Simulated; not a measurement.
A 4-atom cell of ScF3 started from a crystallographic database, relaxed with r2SCAN, was run in a PAW code under altered settings. All numbers are computed, without spin polarisation but where a row says otherwise.

```
CELL_PARAMETERS angstrom
2.84936 1.64508 2.32674
-2.84936 1.64508 2.32674
0.00000 -3.29016 2.32674
ATOMIC_POSITIONS crystal
Sc 0.00000 0.00000 0.00000
F 0.50000 0.00000 0.00000
F 0.00000 0.50000 0.00000
F 0.00000 0.00000 0.50000
```

The base run's other keys:
```yaml
kpoints:
  mp_grid: { grid: [4, 4, 4] }
hamiltonian:
  xc: hse06
scf:
  occupations: { method: fixed }
  n_extra_bands: 5
```

It takes 12 iterations with 1309 plane waves at 420 eV and 13 k points, and leaves a mean stress of +0.32 GPa. The gap over this mesh is 8.799 eV. It ran on 4 threads of Arm Neoverse N1, with other jobs on the host.

Outcomes, with energy and stress as changes against the base:
```tsv
setting	outcome	ΔF (meV/atom)	Δ mean stress (GPa)	gap on the mesh (eV)	iterations	wall time
PBE hybrid, exx coeff 0.5, omega 0.1 1/Å	converged	–	-1.7	12.331	16	19 s
PBE hybrid, exx coeff 0.1, omega 0.1 1/Å	converged	–	+1.2	7.416	10	15 s
scf.mixing.ndim: 30	converged	0.0	0.0	8.799	12	16 s
```
A dash marks a value that wasn't obtained or can't be compared. Stress is positive in compression. The base took 16 s.

- PBE hybrid, exx coeff 0.5, omega 0.1 1/Å. That is 50 % exact exchange, screened with ω = 0.1 1/Å, against HSE06's 25 % screened at 0.208 1/Å. The mean stress moves by -1.7 GPa and the gap on the mesh by +3.532 eV (to 12.331). Totals of different functionals aren't comparable. The program warns that on this mesh the truncation of the exchange isn't bounded, so part of the change can be an error of the mesh.
- PBE hybrid, exx coeff 0.1, omega 0.1 1/Å. That is 10 % exact exchange, screened with ω = 0.1 1/Å, against HSE06's 25 % screened at 0.208 1/Å. The mean stress moves by +1.2 GPa and the gap on the mesh by -1.382 eV (to 7.416). Totals of different functionals aren't comparable. The program warns that on this mesh the truncation of the exchange isn't bounded, so part of the change can be an error of the mesh.

Within 1 meV an atom, 0.1 GPa and 0.005 eV of the base stay: scf.mixing.ndim: 30.

The program warns that its thresholds are loose for a hybrid's stress.

The meshes of the hybrids are coarse, so their gaps aren't converged to the digits shown.
